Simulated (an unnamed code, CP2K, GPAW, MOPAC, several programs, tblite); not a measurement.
## What each method gives for TeO₂ (P4_12_12)

A 12-atom cell of TeO₂ started from a crystallographic database, relaxed with r2SCAN in the unnamed code, was computed with several methods. The symmetry is P4_12_12 (No. 92, tetragonal); a = 4.845 Å, c = 7.704 Å in the conventional setting, 15.07 Å³ an atom. Te is surrounded by 4 O at 1.88–2.13 Å; O is surrounded by 2 Te at 1.88–2.13 Å. The values are computed, spin-unpolarised, and not measurements.

Space group P4_12_12 (No. 92). a = 4.845 Å, b = 4.845 Å, c = 7.704 Å, α = 90.00°, β = 90.00°, γ = 90.00°
```tsv
atom	site	symmetry	x	y	z
Te	4a	..2	0.0299	0.0299	0.0000
O	8b	1	0.1389	0.2619	0.1840
```

Gaps and times are for a single point on this cell; volume and bulk modulus come from each method's own relaxation or energy curve at fixed shape, which is too stiff where a cell has free coordinates or axes. Times are rough, from shared hosts (Arm Neoverse V1), and each method has its own mesh and cell size. A double dagger marks a value from a curve with shape and coordinates held. A star marks a curve whose lowest point is an end point. PM6 (MOPAC), PM7 (MOPAC), GFN1-xTB (tblite), GFN2-xTB (tblite) treat a cluster of cells at its zone centre, which samples few k points: where these miss a band edge, the gap comes out too large for that reason alone. Gaps from k meshes are read at a limited set of points (mesh, symmetry points, PBE's band edges), so each method's own least gap may be somewhat smaller. xTB and the PM methods were fitted mostly to molecules, and can miss a solid's gap by electronvolts. Minimal bases can be far off for gaps. GLLB-SC's gap includes the derivative discontinuity. d marks a direct gap, i an indirect one (no mark: not told apart), a dash a value that wasn't computed or didn't pass its checks.

| method | kind | gap (eV) | own volume (Å³/atom) | bulk modulus (GPa) | atoms computed | processor time |
| --- | --- | --- | --- | --- | --- | --- |
| GFN1-xTB (tblite) | tight binding | 4.43 | 14.22‡ | 154‡ | 96 | – |
| PM7 (MOPAC) | semi-empirical | 12.01 | – | – | 96 | – |
| PM6 (MOPAC) | semi-empirical | 6.39 | – | – | 96 | – |
| light PBE (260 eV and a coarse mesh) | light plane-wave | 3.01 i | – | – | 12 | 5.4 s |
| GFN2-xTB (tblite) | tight binding | 3.93 | 14.46‡ | 142‡ | 96 | – |
| PBE/SZV (CP2K) | small basis | 2.29 i | – | – | 12 | – |
| PBE/DZVP (CP2K) | small basis | 2.91 i | 16.51*‡ | 113*‡ | 12 | – |
| PBE | semilocal | 3.04 i | 15.92 | 125‡ | 12 | 46 s |
| r2SCAN | semilocal | 3.43 i | 15.07 | 146‡ | 12 | 91 s |
| GLLB-SC (GPAW) | model potential | 4.75 | – | – | 12 | – |

Against r2SCAN (3.43 eV) and with closed or daggered gaps left aside, the nearest gap at the points sampled is that of PBE (-0.39 eV) and the farthest that of PM7 (MOPAC) (+8.58 eV). r2SCAN is only a yardstick of convenience: semilocal gaps usually lie below measured ones, which GLLB-SC and hybrids aim to mend.

Volumes against r2SCAN's: PBE +5.7 %.

No spin-orbit coupling is included; it can move band edges with weight on the heavy atoms by tenths of an eV.
